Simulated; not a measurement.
The system is AlN.

```
Al N
1.0
     3.11300    0.00000    0.00000
    -1.55650    2.69594    0.00000
     0.00000    0.00000    4.98100
Al N
2 2
Direct
  0.66667 0.33333 0.50000
  0.33333 0.66667 0.00000
  0.66667 0.33333 0.88000
  0.33333 0.66667 0.38000
```

Base run:

```yaml
Program: an electronic-structure code
Functional: PBEsol
Potentials_or_basis: all-electron LAPW, scalar-relativistic
Cutoff: 346 eV
Density_cutoff: 1383 eV
Basis_error_allowed: 0.002 eV/atom
k_mesh: 10 × 10 × 6
Occupations: fermi-dirac, width 0.05 eV
Spin: no spin polarisation
```

Its results: band gap on the k mesh 4.14 eV, direct; pressure 0.1 GPa; largest force 0.130 eV/Å.

Problem. The run is repeated on the same cell with these changes: functional from PBEsol to r2SCAN. What comes out?

Solution. Band gap on the k mesh 4.89 eV, direct; pressure -0.9 GPa; largest force 0.123 eV/Å.

r2SCAN gives the wider gap, since meta-GGAs in the generalised Kohn-Sham scheme recover part of the derivative discontinuity.

Not every run made on this cell is shown here.

Wall times with 4 atoms in the input: r2SCAN band structure, 22 s on 2 threads of Arm Neoverse V2; PBEsol band structure, 36 s on 2 threads of Intel Xeon at 2.5 GHz (Skylake/Cascade Lake). Each time covers all that its run computed. The hosts were shared with other jobs. The program was a development build.
